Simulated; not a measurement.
# TiZn2O4: checking a database structure before trusting its electric field gradients

The cell is a computed structure from the Materials Project (it need not be an observed phase), taken as it stands.

Space group Imma (No. 74); a = 5.9719, b = 6.0238, c = 8.7409 Å.

| site | Wyckoff | site symmetry | x | y | z |
| --- | --- | --- | --- | --- | --- |
| Ti | 4b | 2/m.. | 0.0000 | 0.5000 | 0.5000 |
| Zn3 | 4e | mm2 | 0.0000 | 0.2500 | 0.1390 |
| Zn4 | 4d | .2/m. | 0.2500 | 0.7500 | 0.2500 |
| O7 | 8h | m.. | 0.0000 | 0.5137 | 0.2753 |
| O9 | 8i | .m. | 0.7770 | 0.7500 | 0.5041 |

One atom of each set is listed; the run and its k-mesh use a cell of 14 atoms with edges of 6.09, 6.09, 6.09 Å.

Computed with an electronic-structure code: DFT, PBE, plane waves and PAW, scalar-relativistic, 420 eV cutoff, Γ-centred 5×5×5 k-points, Fermi–Dirac smearing 0.02 eV.

(1) Do the atoms and the cell lie near the calculated equilibrium?

Results:

(1) Yes. The largest force is 0.053 eV/Å, on atom 7 (O: 1 Ti at 1.97 Å, 3 Zn at 1.99–2.07 Å), and the pressure is -1.0 GPa.

Timing: the run behind this (14 atoms in its input) needed 58 s (wall time) on one thread of Arm Neoverse N1. The command was `dft run input.yaml --threads 1 --pin off --max-ram 2560MiB --backend cpu --events-out ev --progress --plain --runs-dir out`. The host was shared with other jobs. The program was a development build.
